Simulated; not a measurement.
# Ideal shear of a crystal plane in Ga2AsP

The calculation used DFT PBEsol, scalar-relativistic, plane waves, PAW. Cutoff 420 eV, Γ-centred 8×8×2 k-points, Gaussian smearing of 0.05 eV. No spin polarisation. Energies are free energies at this smearing, counted from the undisturbed cell; pressure is positive in compression.

The undisturbed cell (relaxed at this level; it needn't be the usual structure):

```
Ga P As
1.0
    -1.96108   -3.39669    0.00000
     1.96108   -3.39669    0.00000
     0.00000    0.00000   19.22588
Ga P As
6 3 3
Direct
  0.00000 0.00000 0.60305
  0.33333 0.33333 0.93639
  0.66667 0.66667 0.26972
  0.00000 0.00000 0.10813
  0.33333 0.33333 0.44146
  0.66667 0.66667 0.77480
  0.00000 0.00000 0.23066
  0.33333 0.33333 0.56399
  0.66667 0.66667 0.89733
  0.00000 0.00000 0.73036
  0.33333 0.33333 0.06369
  0.66667 0.66667 0.39702
```

The cut lies on the cell's a–b face, a (0 0 -1) plane (indices in the standard cell, whose axes needn't be the Cartesian ones shown) of area 13.32 Å², between layers 2.45 Å apart. Vector c is tilted by f times 1·a + 0·b (length 3.922 Å) with the atoms' Cartesian places fixed: one unrelaxed fault a cell. The traction is dγ/du, the slope of γ against the slip u in Å. Some rows repeat others by symmetry and weren't run.

| f | γ (mJ/m²) | traction (GPa) |
| --- | --- | --- |
| 0.0000 | 0 | 0.0 |
| 0.1000 | 72 | 3.7 |
| 0.2000 | 297 | 7.7 |
| 0.3000 | 663 | 10.5 |
| 0.4000 | 1059 | 8.6 |
| 0.5000 | 1241 | 0.0 |
| 0.6000 | 1059 | -8.6 |
| 0.7000 | 663 | -10.5 |
| 0.8000 | 297 | -7.7 |
| 0.9000 | 72 | -3.7 |

Problem. Read off the first barrier and the stress needed to climb it, and compare with Frenkel's sinusoid.

Solution. The first sampled maximum lies at f = 0.500, a slip of 1.96 Å, with γ ≈ 1241 mJ/m², which stands in for the unstable fault energy γ_us, and the steepest sampled slope before it is 10.5 GPa. A sinusoid γ = γ_us sin²(πu/λ) with its maximum there has λ = 3.92 Å and a largest slope πγ_us/λ = 9.9 GPa (1 mJ/m² per Å = 0.01 GPa). The stand-in is too high: the stress and forces give a traction of 3.0 GPa across the line at this point, so it is no saddle, and slip that bends off the line crosses lower.

Problem. Is there a metastable fault on this line?

Solution. Apart from points where γ returns to about zero, no local minimum shows among the samples, so at this sampling the line offers no fault for a dislocation to split on; a fault can still lie off the line.

The cut is rigid; relaxing the faces lowers these energies and usually the stresses.

The gap closes along the scan, which can put kinks into the curve.

Cost: 6 runs of about 6.5 core-minutes in all, on Intel Xeon 6975P-C (Granite Rapids) (shared hosts).